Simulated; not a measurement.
All numbers below come from DFT PBE, scalar-relativistic, plane waves, PAW. All cells share a 420 eV cutoff and Γ-centred k meshes spaced at most about 0.3 Å⁻¹ (2π included). No spin polarisation.

Each guess is relaxed in cell and atoms at zero pressure, on a coarse mesh first where it starts far from rest and then on a converged one. The steps can't lower the symmetry of the start, but it can rise. Energies are static (0 K, no zero-point motion).

This guess for Li2S isn't its lowest structure:

```
Li S
1.0
     5.83204    3.36713    3.83839
    -5.83204    3.36713    3.83839
     0.00000   -6.73426    3.83839
Li S
6 3
Cartesian
  3.5673 -0.5555 3.8384
  0.8039 1.3924 5.7576
  0.8039 -1.3924 5.7576
  -2.2648 -2.8116 3.8384
  -1.3025 3.3671 3.8384
  -1.6078 0.0000 5.7576
  2.5156 0.0000 5.7576
  -1.2578 2.1786 5.7576
  -1.2578 -2.1786 5.7576
```

Problem. What does it relax into?

Solution. R32 at 50.3 Å³/atom → R32 at 50.3 Å³/atom. Conventional cell: a = 11.714 Å, c = 11.429 Å. Around Li on its first site lie 2 S at 2.26 Å; around Li on its second site lie 2 S at 2.26 Å; S has 4 Li at 2.26 Å.

Space group R32:H (No. 155). a = 11.714 Å, b = 11.714 Å, c = 11.429 Å, α = 90.00°, β = 90.00°, γ = 120.00°
| atom | site | symmetry | x | y | z |
| --- | --- | --- | --- | --- | --- |
| Li | 9d | .2 | 0.2970 | 0.9636 | 0.3333 |
| Li | 9e | .2 | 0.1538 | 0.1538 | 0.5000 |
| S | 9e | .2 | 0.2170 | 0.0000 | 0.5000 |

Problem. Compare it with the lowest Li2S structure at this level.

Solution. It lies 0.35 eV/atom above the lowest of the 12 forms computed, a structure that the Crystallography Open Database (COD) lists, of the anti-fluorite type. Space group Fm-3m (No. 225), cubic, a = 5.706 Å. Li has 4 S at 2.47 Å and 6 Li at 2.85 Å; around S lie 8 Li at 2.47 Å. That form has 15.5 Å³/atom and a gap of 3.39 eV on its mesh; the guess's end has 3.36 eV. Counting S atoms around Li (those within 1.25 times the shortest such distance or 1.15 times the sum of covalent radii), the guess's end has Li 2 and the lowest form has Li 4.

Kohn–Sham gaps at this level usually fall short of measured ones. Some structure types and database cells were kept out of the candidates from the start, so a known form may be missing.
